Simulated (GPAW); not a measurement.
# GaN (F-43m) in GPAW: notebook, part 2 of 2

GPAW 26.7.0. The steps go on from the part before.

## 3. Equation of state, TPSS+D4

The input, run.py:

```python
from ase.calculators.mixing import SumCalculator
from ase.eos import EquationOfState
from ase.io import Trajectory
from ase.spacegroup import crystal
from ase.units import GPa
from dftd4.ase import DFTD4
from gpaw import GPAW, PW

# Ga 4a
# N 4d
atoms = crystal(['Ga', 'N'],
                basis=[[0.0, 0.0, 0.0],
                       [0.25, 0.25, 0.75]],
                spacegroup=216, setting=1,  # F-43m
                cellpar=[4.50700122, 4.50700122, 4.50700122, 90.0, 90.0, 90.0],
                primitive_cell=True)

traj = Trajectory('eos.traj', 'w')
volumes, energies = [], []
for x in [0.94, 0.96, 0.98, 1.0, 1.02, 1.04, 1.06]:
    a = atoms.copy()
    a.set_cell(atoms.cell * x**(1 / 3), scale_atoms=True)
    calc = GPAW(mode=PW(800),
                xc='MGGA_X_TPSS+MGGA_C_TPSS',
                kpts={'size': (10, 10, 10), 'gamma': True},
                occupations={'name': 'fermi-dirac', 'width': 0.05},
                nbands=11,
                convergence={'density': 1e-05, 'energy': 1e-05},
                eigensolver='davidson',
                maxiter=150,
                txt=f'eos-{x:.2f}.txt')
    a.calc = SumCalculator([calc, DFTD4(method='tpss')])
    energies.append(a.get_potential_energy())
    volumes.append(a.get_volume())
    p = -a.get_stress()[:3].mean() / GPa
    calc.write(f'eos-{x:.2f}.gpw')
    traj.write(a)
    print(f'{x:.2f} {volumes[-1]:10.4f} A^3 {energies[-1]:14.6f} eV {p:9.3f} GPa', flush=True)

v0, e0, B = EquationOfState(volumes, energies, eos='birchmurnaghan').fit()
print(f'V0 = {v0:.4f} A^3, E0 = {e0:.6f} eV, B0 = {B / GPa:.2f} GPa')
```

Potentials or basis: GPAW PAW data sets (gpaw-data 1.2.1), pw.

Launch:

```bash
$ OMP_NUM_THREADS=1 python run.py
```

The program printed:

```text
__  _  _
 | _ |_)|_||  |
 |__||  | ||/\| - 26.7.0

Input parameters:
  mode=PW(ecut=800.0),
  convergence={'density': 1e-05, 'energy': 1e-05},
  eigensolver=Davidson(niter=2),
  kpts=MonkhorstPack(size=(10, 10, 10), gamma=True),
  maxiter=150,
  nbands=11,
  occupations=Occupations(name='fermi-dirac', width=0.05),
  xc=XC(name='MGGA_X_TPSS+MGGA_C_TPSS')

Diagonalizing LCAO Hamiltonian
Converting LCAO to pw mode

                  N

       Ga

Atoms  # Å, Bohr magnetons
|   | symbol |        x |        y |        z |    initial magnetic moments |
|---|--------|----------|----------|----------|-----------------------------|
| 0 |     Ga | 0.000000 | 0.000000 | 0.000000 | ( 0.0000,  0.0000,  0.0000) |
| 1 |      N | 3.334566 | 3.334566 | 3.334566 | ( 0.0000,  0.0000,  0.0000) |

Unit cell  # Å
| periodic |        x |        y |        z |  lengths |    angles |
|----------|----------|----------|----------|----------|-----------|
|      yes | 0.000000 | 2.223044 | 2.223044 | 3.143859 | 60.000000 |
|      yes | 2.223044 | 0.000000 | 2.223044 | 3.143859 | 60.000000 |
|      yes | 2.223044 | 2.223044 | 0.000000 | 3.143859 | 60.000000 |

Number of symmetries: 24
Symmetry operations  # r_c * U_cc + t_c -> r_c
|    | kind |            matrix            |
|----|------|------------------------------|
|  0 |  E   |  1, 0, 0,  0, 1, 0,  0, 0, 1 |
|  1 |  σ   |  1, 0, 0,  0, 0, 1,  0, 1, 0 |
|  2 |  σ   |  1, 0,-1,  0, 1,-1,  0, 0,-1 |
|  3 |  C3  |  1, 0,-1,  0, 0,-1,  0, 1,-1 |
|  4 |  C3  |  1,-1, 0,  0,-1, 1,  0,-1, 0 |
|  5 |  σ   |  1,-1, 0,  0,-1, 0,  0,-1, 1 |
|  6 |  σ   |  0, 1, 0,  1, 0, 0,  0, 0, 1 |
|  7 |  C3  |  0, 1, 0,  0, 0, 1,  1, 0, 0 |
|  8 |  C2  |  0, 1,-1,  1, 0,-1,  0, 0,-1 |
|  9 |  S4  |  0, 1,-1,  0, 0,-1,  1, 0,-1 |
| 10 |  C3  |  0, 0, 1,  1, 0, 0,  0, 1, 0 |
| 11 |  σ   |  0, 0, 1,  0, 1, 0,  1, 0, 0 |
| 12 |  S4  |  0, 0,-1,  1, 0,-1,  0, 1,-1 |
| 13 |  C3  |  0, 0,-1,  0, 1,-1,  1, 0,-1 |
| 14 |  S4  |  0,-1, 1,  1,-1, 0,  0,-1, 0 |
| 15 |  C2  |  0,-1, 1,  0,-1, 0,  1,-1, 0 |
| 16 |  C3  |  0,-1, 0,  1,-1, 0,  0,-1, 1 |
| 17 |  S4  |  0,-1, 0,  0,-1, 1,  1,-1, 0 |
| 18 |  S4  | -1, 1, 0, -1, 0, 1, -1, 0, 0 |
| 19 |  C3  | -1, 1, 0, -1, 0, 0, -1, 0, 1 |
| 20 |  C3  | -1, 0, 1, -1, 1, 0, -1, 0, 0 |
| 21 |  S4  | -1, 0, 1, -1, 0, 0, -1, 1, 0 |
| 22 |  σ   | -1, 0, 0, -1, 1, 0, -1, 0, 1 |
| 23 |  C2  | -1, 0, 0, -1, 0, 1, -1, 1, 0 |

BZ-sampling:
  Number of BZ points: 1000
  Number of IBZ points: 47

  Monkhorst-Pack size: [10, 10, 10]
  Monkhorst-Pack shift: [0.05, 0.05, 0.05]

K-points  # in reciprocal-cell coordinates
|     |                                coordinates |     weight |
[... 87 lines left out ...]

eigensolver:
  Davidson
  Converge bands: occupied
  niter=2

density mixing:
  MSR1-Mixer
  Pratt-step length: 0.05
  Maximum mixing coefficient: 0.75
  Old densities: 10
  SVD Regularization: 0.005
  Good broyden scale: 1.0
  Trust region scale: 1.0
  Backstep threshold: 4.0
  History deletion threshold: 6.0
  Fourier metric: weight=20.0, sigma=0.015

occupation numbers:
  Fermi-Dirac:
    width: 0.0500  # eV

poisson solver:
  ecut: 6400.0  # eV

xc functional:
  name: MGGA_X_TPSS+MGGA_C_TPSS with 2 nearest neighbor stencil

convergence criteria:
- Maximum integral of absolute [dens]ity change: 1e-05 electrons / valence electron
- Maximum [total energy] change in last 3 cyles: 1e-05 eV / valence electron
- Maximum integral of absolute [eigenst]ate change: 4e-08 eV^2 / valence electron
maximum number of iterations: 150

SCF iterations
|iter     | |      energy | eigst |  dens |
|---------|-|-------------|-------|-------|
|iter:   1| |   52.930338 | +1.92 |       |
|iter:   2| |  -18.320753 | +1.38 | -0.44 |
|iter:   3| |  -23.634993 | +0.12 | -0.59 |
|iter:   4| |  -22.808134 | -1.85 | -0.52 |
|iter:   5| |  -21.523182 | -1.01 | -0.58 |
|iter:   6| |  -21.367918 | -0.67 | -0.82 |
|iter:   7| |  -23.697539 | -0.57 | -1.12 |
|iter:   8| |  -28.508598 | -0.63 | -0.59 |
|iter:   9| |  -27.341025 | -2.27 | -0.34 |
|iter:  10| |  -20.622520 | +0.30 | -0.34 |
|iter:  11| |  -22.142245 | -1.54 | -1.24 |
|iter:  12| |  -21.188396 | -0.83 | -0.77 |
|iter:  13| |  -21.249863 | -2.22 | -1.48 |
|iter:  14| |  -21.237700 | -2.20 | -1.65 |
|iter:  15| |  -21.239109 | -3.65 | -2.92 |
|iter:  16| |  -21.239126 | -5.25 | -3.24 |
|iter:  17| |  -21.239124c| -5.99 | -3.56 |
|iter:  18| |  -21.239124c| -7.35 | -4.56 |
|iter:  19| |  -21.239124c| -8.29c| -4.73 |
|iter:  20| |  -21.239124c| -9.80c| -5.67c|

Converged in 20 steps
Energy contributions relative to reference atoms: (reference = -54366.393033)

Energy contributions:
  Kinetic:          39.645545
  Coulomb:         -34.495486
  Zero:              0.159565
  External:          0.000000
  Xc:              -26.548748
  Entropy:          -0.000000
  Spinorbit:         0.000000
  ----------------------------
  Free energy:     -21.239124
  Extrapolated:    -21.239124

dipole moment: (-9.970929, -9.970929, -9.970929)  # |e|*Ang

Fermi level: 7.918
Eigenvalues  # (at kpt = [0.000, 0.000, 0.000])
| band index |      eig [eV] | occ [0-2] |
|------------|---------------|-----------|
|          0 |        -9.783 |     2.000 |
|          1 |         6.817 |     2.000 |
|          2 |         6.818 |     2.000 |
|          3 |         6.818 |     2.000 |
|          4 |         8.777 |     0.000 |
|          5 |        17.741 |     0.000 |
|          6 |        17.741 |     0.000 |
|          7 |        17.741 |     0.000 |
|          8 |        25.017 |     0.000 |
|          9 |        25.630 |     0.000 |
|         10 |        25.705 |     0.000 |

Gap: 1.960 eV
Transition (v -> c):
  (s=0, k=0, n=3, [0.00, 0.00, 0.00]) -> (s=0, k=0, n=4, [0.00, 0.00, 0.00])
No difference between direct/indirect transitions

Stress tensor  # eV/Ang^3
|         x |         y |         z |
|-----------|-----------|-----------|
| -0.140340 | -0.000000 |  0.000000 |
| -0.000000 | -0.140340 |  0.000000 |
|  0.000000 |  0.000000 | -0.140340 |

# Writing to eos-0.96.gpw (mode='')
```

stdout:

```text
0.94    21.5145 A^3     -22.312103 eV    19.919 GPa
0.96    21.9722 A^3     -22.362172 eV    13.981 GPa
0.98    22.4300 A^3     -22.395930 eV     8.650 GPa
1.00    22.8877 A^3     -22.415262 eV     3.874 GPa
1.02    23.3455 A^3     -22.421720 eV    -0.406 GPa
1.04    23.8033 A^3     -22.415443 eV    -4.262 GPa
1.06    24.2610 A^3     -22.399714 eV    -7.701 GPa
V0 = 23.3476 A^3, E0 = -22.421411 eV, B0 = 209.75 GPa
```

eos-1.00.txt:

```text
SCF iterations
|iter     | |      energy | eigst |  dens |
|---------|-|-------------|-------|-------|
|iter:   1| |   50.861078 | +1.93 |       |
|iter:   2| |  -18.524315 | +1.30 | -0.44 |
|iter:   3| |  -23.660333 | +0.05 | -0.59 |
|iter:   4| |  -22.836375 | -1.89 | -0.52 |
|iter:   5| |  -21.584813 | -1.02 | -0.59 |
[... 45 lines left out ...]
|          9 |        24.848 |     0.000 |
|         10 |        24.941 |     0.000 |

Gap: 1.699 eV
Transition (v -> c):
  (s=0, k=0, n=3, [0.00, 0.00, 0.00]) -> (s=0, k=0, n=4, [0.00, 0.00, 0.00])
No difference between direct/indirect transitions

Stress tensor  # eV/Ang^3
|         x |         y |         z |
|-----------|-----------|-----------|
| -0.073023 |  0.000000 | -0.000000 |
|  0.000000 | -0.073023 |  0.000000 |
| -0.000000 |  0.000000 | -0.073023 |

# Writing to eos-1.00.gpw (mode='')
```

Hardware: 1 thread of Intel Xeon Platinum 8488C (Sapphire Rapids), shared host.

What came out:

* Equilibrium volume: 11.67 Å³/atom (rough: see the caveat)
* Bulk modulus: 210 GPa (rough)

Energy against volume, from the lowest point:
```csv
volume (Å³/atom),energy (meV/atom)
10.757,54.81
10.986,29.77
11.215,12.90
11.444,3.23
11.673,0.00
11.902,3.14
12.131,11.00
```

Caveat: the data sets keep Ga 3d, Li 1s and Be 1s frozen, and some such compounds lay over 1.5 % in volume off other programs; the PAW data sets were made with another functional, which shifts forces and pressure a little.

## 4. Band structure, BEEF-vdW, spin-orbit coupling, no magnetisation

The input, run.py:

```python
import numpy as np
from ase.dft.bandgap import bandgap
from ase.io import read, write
from gpaw import GPAW, PW
from gpaw.spinorbit import soc_eigenstates

atoms = read('POSCAR')

calc = GPAW(mode=PW(800),
            xc={'name': 'BEEF-vdW', 'backend': 'libvdwxc'},
            kpts={'size': (10, 10, 10), 'gamma': True},
            occupations={'name': 'fermi-dirac', 'width': 0.05},
            nbands=11,
            convergence={'density': 1e-05, 'energy': 1e-05},
            maxiter=150,
            txt='gpaw.txt')
atoms.calc = calc
energy = atoms.get_potential_energy()
forces = atoms.get_forces()
calc.write('gs.gpw')
write('result.traj', atoms)
print(f'Energy: {energy:.6f} eV')
print('Forces (eV/A):')
print(forces.round(4))
print('Fermi level:', round(calc.get_fermi_level(), 4), 'eV')
print(f'Gap: {bandgap(calc)[0]:.4f} eV, direct: {bandgap(calc, direct=True)[0]:.4f} eV')

path = atoms.cell.bandpath('GXWKGLUWLK,UX', npoints=80, eps=1e-4)
bs_calc = calc.fixed_density(kpts=path, symmetry='off', nbands=19,
                             convergence={'bands': 'CBM+6.0', 'eigenstates': 1e-6}, txt='bands.txt')
bs = bs_calc.band_structure()
bs.write('bs.json')
print(f'Gap on the path: {bandgap(bs_calc)[0]:.4f} eV')

soc = soc_eigenstates(bs_calc, theta=0, phi=0)
np.savetxt('soc_bands.dat', soc.eigenvalues(), fmt='%.4f')
mesh = soc_eigenstates('gs.gpw', theta=0, phi=0)
np.savetxt('soc_mesh.dat', mesh.eigenvalues(), fmt='%.4f')
print('Fermi level with spin-orbit coupling:', round(mesh.fermi_level, 4), 'eV')
```

The input, POSCAR:

```
GaN
1.0
    0.0000000000      2.2535006075      2.2535006075
    2.2535006075      0.0000000000      2.2535006075
    2.2535006075      2.2535006075      0.0000000000
Ga N
1 1
Direct
    0.0000000000      0.0000000000      0.0000000000
    0.2500000000      0.2500000000      0.2500000000
```

Potentials or basis: GPAW PAW data sets (gpaw-data 1.2.1), pw.

Launch:

```bash
$ OMP_NUM_THREADS=1 python run.py
```

gpaw.txt:

```text
__  _  _
 | _ |_)|_||  |
 |__||  | ||/\| - 26.7.0

Input parameters:
  mode=PW(ecut=800.0),
  convergence={'density': 1e-05, 'energy': 1e-05},
  kpts=MonkhorstPack(size=(10, 10, 10), gamma=True),
  maxiter=150,
  nbands=11,
  occupations=Occupations(name='fermi-dirac', width=0.05),
  xc=XC(name='BEEF-vdW', backend='libvdwxc')

Diagonalizing LCAO Hamiltonian
Converting LCAO to pw mode

           N
       Ga

Atoms  # Å, Bohr magnetons
|   | symbol |        x |        y |        z |    initial magnetic moments |
|---|--------|----------|----------|----------|-----------------------------|
| 0 |     Ga | 0.000000 | 0.000000 | 0.000000 | ( 0.0000,  0.0000,  0.0000) |
| 1 |      N | 1.126750 | 1.126750 | 1.126750 | ( 0.0000,  0.0000,  0.0000) |

Unit cell  # Å
| periodic |        x |        y |        z |  lengths |    angles |
|----------|----------|----------|----------|----------|-----------|
|      yes | 0.000000 | 2.253501 | 2.253501 | 3.186931 | 60.000000 |
|      yes | 2.253501 | 0.000000 | 2.253501 | 3.186931 | 60.000000 |
|      yes | 2.253501 | 2.253501 | 0.000000 | 3.186931 | 60.000000 |

Number of symmetries: 24
Symmetry operations  # r_c * U_cc + t_c -> r_c
|    | kind |            matrix            |
|----|------|------------------------------|
|  0 |  E   |  1, 0, 0,  0, 1, 0,  0, 0, 1 |
|  1 |  σ   |  1, 0, 0,  0, 0, 1,  0, 1, 0 |
|  2 |  σ   |  1, 0,-1,  0, 1,-1,  0, 0,-1 |
|  3 |  C3  |  1, 0,-1,  0, 0,-1,  0, 1,-1 |
|  4 |  C3  |  1,-1, 0,  0,-1, 1,  0,-1, 0 |
|  5 |  σ   |  1,-1, 0,  0,-1, 0,  0,-1, 1 |
|  6 |  σ   |  0, 1, 0,  1, 0, 0,  0, 0, 1 |
|  7 |  C3  |  0, 1, 0,  0, 0, 1,  1, 0, 0 |
|  8 |  C2  |  0, 1,-1,  1, 0,-1,  0, 0,-1 |
|  9 |  S4  |  0, 1,-1,  0, 0,-1,  1, 0,-1 |
| 10 |  C3  |  0, 0, 1,  1, 0, 0,  0, 1, 0 |
| 11 |  σ   |  0, 0, 1,  0, 1, 0,  1, 0, 0 |
| 12 |  S4  |  0, 0,-1,  1, 0,-1,  0, 1,-1 |
| 13 |  C3  |  0, 0,-1,  0, 1,-1,  1, 0,-1 |
| 14 |  S4  |  0,-1, 1,  1,-1, 0,  0,-1, 0 |
| 15 |  C2  |  0,-1, 1,  0,-1, 0,  1,-1, 0 |
| 16 |  C3  |  0,-1, 0,  1,-1, 0,  0,-1, 1 |
| 17 |  S4  |  0,-1, 0,  0,-1, 1,  1,-1, 0 |
| 18 |  S4  | -1, 1, 0, -1, 0, 1, -1, 0, 0 |
| 19 |  C3  | -1, 1, 0, -1, 0, 0, -1, 0, 1 |
| 20 |  C3  | -1, 0, 1, -1, 1, 0, -1, 0, 0 |
| 21 |  S4  | -1, 0, 1, -1, 0, 0, -1, 1, 0 |
| 22 |  σ   | -1, 0, 0, -1, 1, 0, -1, 0, 1 |
| 23 |  C2  | -1, 0, 0, -1, 0, 1, -1, 1, 0 |

BZ-sampling:
  Number of BZ points: 1000
  Number of IBZ points: 47

  Monkhorst-Pack size: [10, 10, 10]
  Monkhorst-Pack shift: [0.05, 0.05, 0.05]

K-points  # in reciprocal-cell coordinates
|     |                                coordinates |     weight |
|-----|--------------------------------------------|------------|
|   0 | (  0.00000000,   0.00000000,   0.00000000) | 0.00100000 |
|   1 | (  0.10000000,   0.10000000,   0.00000000) | 0.00600000 |
|   2 | (  0.10000000,   0.10000000,   0.10000000) | 0.00800000 |
|   3 | (  0.20000000,   0.10000000,   0.10000000) | 0.01200000 |
|   4 | (  0.20000000,   0.20000000,   0.00000000) | 0.00600000 |
|   5 | (  0.20000000,   0.20000000,   0.10000000) | 0.02400000 |
|   6 | (  0.20000000,   0.20000000,   0.20000000) | 0.00800000 |
|   7 | (  0.30000000,   0.20000000,   0.10000000) | 0.02400000 |
|   8 | (  0.30000000,   0.20000000,   0.20000000) | 0.02400000 |
|   9 | (  0.30000000,   0.30000000,   0.00000000) | 0.00600000 |
| ... |                                            |            |
|  46 | (  0.50000000,   0.50000000,   0.50000000) | 0.00400000 |

Plane wave coefficients: 1243
Cutoff: 800.0 eV

Spin-components: 1 (collinear spins)
Bands:           11
Projectors:      10
Spin-degeneracy: 2
Datatype:        complex128

Parallelization:
  kpt:    1
  domain: 1
  band:   1

Density:
  Valence electrons: 8.0
  Components: 1
  Grid points: [21 21 21]
  Charge: 0.0  # |e|

Potential:
  Grid points: [21 21 21]

species:
  Ga:
    name:    Gallium
    Z:       31.0
    valence: 3
    core:    28
    charge:  0.0  # [|e|]
    compensation charges:
      type: gauss
      rc: 0.37  # [Å]
      lmax: 2
    cutoffs:
      filter: 2.06  # [Å]
      core: 4.17  # [Å]
    projectors
    | kind |    occ | energy [eV] | rcut [Å] |
    |------|--------|-------------|----------|
    |   4s |  2.000 |      -8.945 |    1.164 |
    |   4p |  1.000 |      -2.580 |    1.164 |
    |    s |        |      18.266 |    1.164 |
    |    p |        |      24.631 |    1.164 |
    |    d |        |       0.000 |    1.164 |

    Using partial waves for Ga as LCAO basis

  N:
    name:    Nitrogen
    Z:       7.0
    valence: 5
    core:    2
    charge:  0.0  # [|e|]
    compensation charges:
      type: gauss
      rc: 0.18  # [Å]
      lmax: 2
    cutoffs:
      filter: 1.11  # [Å]
      core: 0.96  # [Å]
    projectors
    | kind |    occ | energy [eV] | rcut [Å] |
    |------|--------|-------------|----------|
    |   2s |  2.000 |     -18.583 |    0.603 |
    |   2p |  3.000 |      -7.089 |    0.529 |
    |    s |        |       8.629 |    0.603 |
    |    p |        |      20.123 |    0.529 |
    |    d |        |       0.000 |    0.577 |

    Using partial waves for N as LCAO basis

Reference energy: -54366.393033  # eV

eigensolver:
  PPCG
  Converge bands: occupied
  niter=2

density mixing:
  MSR1-Mixer
  Pratt-step length: 0.05
  Maximum mixing coefficient: 0.75
  Old densities: 10
  SVD Regularization: 0.005
  Good broyden scale: 1.0
  Trust region scale: 1.0
  Backstep threshold: 4.0
  History deletion threshold: 6.0
  Fourier metric: weight=20.0, sigma=0.015

occupation numbers:
  Fermi-Dirac:
    width: 0.0500  # eV

poisson solver:
  ecut: 6400.0  # eV

xc functional:
  name: vdW-BEEF with libvdwxc
  Mode: serial
  Semilocal: BEEVDW with 2 nearest neighbor stencil
  Corresponding non-local functional: vdW-DF2
  Local blocksize: 42 x 42 x 42
  PAW datasets: PBE

convergence criteria:
- Maximum integral of absolute [dens]ity change: 1e-05 electrons / valence electron
- Maximum [total energy] change in last 3 cyles: 1e-05 eV / valence electron
- Maximum integral of absolute [eigenst]ate change: 4e-08 eV^2 / valence electron
maximum number of iterations: 150

SCF iterations
|iter     | |      energy | eigst |  dens |
|---------|-|-------------|-------|-------|
|iter:   1| | -103.171223 | -0.22 |       |
|iter:   2| | -102.612802 | -2.02 | -0.54 |
|iter:   3| | -101.060939 | -0.66 | -0.60 |
|iter:   4| | -101.059765 | -3.10 | -1.28 |
|iter:   5| | -101.062095 | -3.31 | -1.54 |
|iter:   6| | -101.062136 | -5.31 | -2.79 |
|iter:   7| | -101.062163c| -5.57 | -3.15 |
|iter:   8| | -101.062163c| -7.35 | -4.20 |
|iter:   9| | -101.062163c| -8.12c| -4.77 |
|iter:  10| | -101.062163c| -7.97c| -5.52c|

Converged in 10 steps
Energy contributions relative to reference atoms: (reference = -54366.393033)

Energy contributions:
  Kinetic:          38.442510
  Coulomb:         -33.688935
  Zero:              0.146350
  External:          0.000000
  Xc:             -105.962089
  Entropy:          -0.000000
  Spinorbit:         0.000000
  ----------------------------
  Free energy:    -101.062163
  Extrapolated:   -101.062163

dipole moment: (-12.517842, -12.517842, -12.517842)  # |e|*Ang

Fermi level: 7.123
Eigenvalues  # (at kpt = [0.000, 0.000, 0.000])
| band index |      eig [eV] | occ [0-2] |
|------------|---------------|-----------|
|          0 |        -9.637 |     2.000 |
|          1 |         6.176 |     2.000 |
|          2 |         6.176 |     2.000 |
|          3 |         6.176 |     2.000 |
|          4 |         8.133 |     0.000 |
|          5 |        16.725 |     0.000 |
|          6 |        16.725 |     0.000 |
|          7 |        16.725 |     0.000 |
|          8 |        24.125 |     0.000 |
|          9 |        24.495 |     0.000 |
|         10 |        24.687 |     0.000 |

Gap: 1.957 eV
Transition (v -> c):
  (s=0, k=0, n=3, [0.00, 0.00, 0.00]) -> (s=0, k=0, n=4, [0.00, 0.00, 0.00])
No difference between direct/indirect transitions

Forces  # eV/Ang
|        x |        y |        z |
|----------|----------|----------|
| -0.00000 | -0.00000 | -0.00000 |  # Ga   0
|  0.00000 | -0.00000 | -0.00000 |  # N    1

# Writing to gs.gpw (mode='')
```

Results:

```
Free energy             : -101.0622 eV
Band gap on the k mesh  : 1.95 eV, direct
Band gap along the path : 1.95 eV, direct
```

Levels at the corners of the path, in eV from the valence-band top:
```csv
point,band 4,band 5,band 6,band 7,band 8,band 9,band 10,band 11,band 12
Γ,-0.03,0.00,0.00,0.00,0.00,1.95,1.95,10.31,10.31
X,-6.07,-2.60,-2.60,-2.56,-2.56,3.63,3.63,6.86,6.86
W,-5.54,-3.66,-3.65,-3.47,-3.42,6.47,6.48,8.51,8.52
K,-5.73,-4.14,-4.10,-2.08,-2.08,5.27,5.27,8.03,8.03
Γ,-0.03,0.00,0.00,0.00,0.00,1.95,1.95,10.31,10.31
L,-6.83,-0.95,-0.95,-0.91,-0.91,4.86,4.86,8.99,8.99
U,-5.73,-4.14,-4.10,-2.08,-2.08,5.27,5.27,8.03,8.03
W,-5.54,-3.66,-3.65,-3.47,-3.42,6.47,6.48,8.51,8.52
L,-6.83,-0.95,-0.95,-0.91,-0.91,4.86,4.86,8.99,8.99
K,-5.73,-4.14,-4.10,-2.08,-2.08,5.27,5.27,8.03,8.03
U,-5.73,-4.14,-4.10,-2.08,-2.08,5.27,5.27,8.03,8.03
X,-6.07,-2.60,-2.60,-2.56,-2.56,3.63,3.63,6.86,6.86
```

Caveat: spin-orbit coupling was added after a scalar SCF, so levels and gaps hold it while energy, forces, pressure and moments don't; this program's spin-orbit splittings come out too wide for heavy elements; the PAW data sets were made with another functional, which shifts forces and pressure a little.

## 5. Against experiment

Step 4. Measured gap of GaN: 3.299 eV (direct; 0 K; a printed reference work, textbook). This calculation gives 1.95 eV (-1.35 eV). The value is that of BEEF-vdW, without temperature or zero-point motion. The cell is a database's relaxed one, not the measured one, which moves gaps too.
